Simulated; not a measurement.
## Tl2S with a Tl vacancy: Gradients around a point defect

Defect: a Tl vacancy, cell charge -1, 26 atoms; a cell of Tl2S (space group R3) built from a structure deposited in the COD, with the ions relaxed around the defect (PBE).

```yaml
crystal:
  lattice:
    - [6.07500, 3.50740, 6.06333]
    - [-6.07500, 3.50740, 6.06333]
    - [0.00000, -7.01481, 6.06333]
  atoms:
    - { symbol: Tl, position: [0.05108, 0.00001, 0.74107] }
    - { symbol: Tl, position: [0.73056, 0.06103, 0.01129] }
    - { symbol: Tl, position: [0.99532, 0.73811, 0.05587] }
    - { symbol: Tl, position: [0.37416, 0.33561, 0.99488] }
    - { symbol: Tl, position: [0.97306, 0.37082, 0.35236] }
    - { symbol: Tl, position: [0.35425, 0.99222, 0.37188] }
    - { symbol: Tl, position: [0.70409, 0.66640, 0.30864] }
    - { symbol: Tl, position: [0.31535, 0.70950, 0.65767] }
    - { symbol: Tl, position: [0.66995, 0.31897, 0.70579] }
    - { symbol: Tl, position: [0.36057, 0.96119, 0.00504] }
    - { symbol: Tl, position: [0.99255, 0.36504, 0.97443] }
    - { symbol: Tl, position: [0.96981, 0.00073, 0.36311] }
    - { symbol: Tl, position: [0.34875, 0.59807, 0.28470] }
    - { symbol: Tl, position: [0.30347, 0.33678, 0.60539] }
    - { symbol: Tl, position: [0.94017, 0.62900, 0.67167] }
    - { symbol: Tl, position: [0.67591, 0.94750, 0.62636] }
    - { symbol: Tl, position: [0.62548, 0.67530, 0.93212] }
    - { symbol: S, position: [0.05123, 0.05198, 0.05378] }
    - { symbol: S, position: [0.28107, 0.29895, 0.30212] }
    - { symbol: S, position: [0.62602, 0.62936, 0.61960] }
    - { symbol: S, position: [0.03681, 0.68209, 0.37080] }
    - { symbol: S, position: [0.37159, 0.02883, 0.69133] }
    - { symbol: S, position: [0.67754, 0.37683, 0.01771] }
    - { symbol: S, position: [0.98935, 0.30403, 0.66748] }
    - { symbol: S, position: [0.66498, 0.97819, 0.30973] }
    - { symbol: S, position: [0.29799, 0.65556, 0.97499] }
```

Atoms are numbered from 1 in the order listed; like atoms form one site, named after its first atom.

The vacancy sits at fractional position (0.6245, 0.2935, 0.3358).

Computed with an electronic-structure code: DFT, PBE, plane waves and PAW, scalar-relativistic, 420 eV cutoff, Γ-centred 2×2×2 k-points, Fermi–Dirac smearing 0.01 eV, cell charge -1.

V_zz is the principal component of the electric field gradient with the largest magnitude, η = (V_xx − V_yy)/V_zz and C_Q = eQV_zz/h.

Moments used: Q(33S) = -69.40 mb. A dash for C_Q marks nuclei without such a moment.

The last gradient column comes from a run on the pure host: its own cell of 27 atoms at the same lattice, PBE, 3×3×3 k-points, ions relaxed with PBE. Small differences can come from the two k-meshes.

Task: What gradients do the nuclei at and around the defect feel?

Result: The run is not spin-polarised.

| site | atoms alike | distance (Å) | to the next image (Å) | V_zz (10²¹ V/m²) | η | C_Q (MHz) | V_zz (η) in the pure host |
| --- | --- | --- | --- | --- | --- | --- | --- |
| S23 | 1 | 2.93 | 6.57 | -4.08 | 0.60 | 6.85 | -1.85 (0.41) |
| S25 | 1 | 2.93 | 6.38 | -3.73 | 0.54 | 6.27 | -1.47 (0.27) |
| S19 | 1 | 3.24 | 6.06 | -3.21 | 0.39 | 5.38 | -1.38 (0.00) |
| Tl5 | 1 | 3.44 | 5.96 | -16.89 | 0.39 | – | -9.39 (0.91) |
| Tl13 | 1 | 3.56 | 7.36 | -11.52 | 0.03 | – | -11.80 (0.72) |
| Tl9 | 1 | 3.56 | 5.77 | -9.91 | 0.98 | – | 12.04 (0.62) |
| Tl17 | 1 | 4.77 | 6.98 | -22.6 | 0.25 | – | -12.65 (0.64) |
| S21 | 1 | 5.68 | 6.09 | 2.59 | 0.85 | -4.34 | -1.85 (0.41) |
| Tl15 | 1 | 5.99 | 6.94 | -16.51 | 0.27 | – | -12.65 (0.64) |

The nearest sites are listed, then the nearest (where missing) and the farthest of each element, and those where the tensor moves most: 9 of 26 sites, with |V_zz| up to 18.99 on the others.

Against the pure host, among the host's own atoms, the gradient tensor moves most on Tl17 at 4.77 Å, by 11.22 along its most changed direction (V_zz from -12.65 to -22.6); on Tl15, the farthest listed (5.99 Å), it moves by 5.86. On S23, S25, Tl9 and S21 the largest value lies along another axis than in the host, so the two V_zz can't be compared directly.

The defect repeats with the cell of 26 atoms, so it feels its images. S21 lies about as near to a second image as to the first, so V_zz and η there (zeros too) aren't those beside a lone defect. A uniform background compensates the cell's charge. Spin–orbit coupling is left out, which by the program's warning shifts gradients at and beside heavy atoms such as Tl by some per cent, and by up to a factor of two. Where η is near 1 the sign of V_zz means little.

The relaxation (7 steps) took 6.5 min of wall time (6.5 min of CPU time) and 1.5 GiB at its peak, on 1 thread of Arm Neoverse V2 (aarch64; 8 cores open to the job, memory cap 3.0 GiB, no GPU), a shared host with a load of 0.4 a core.
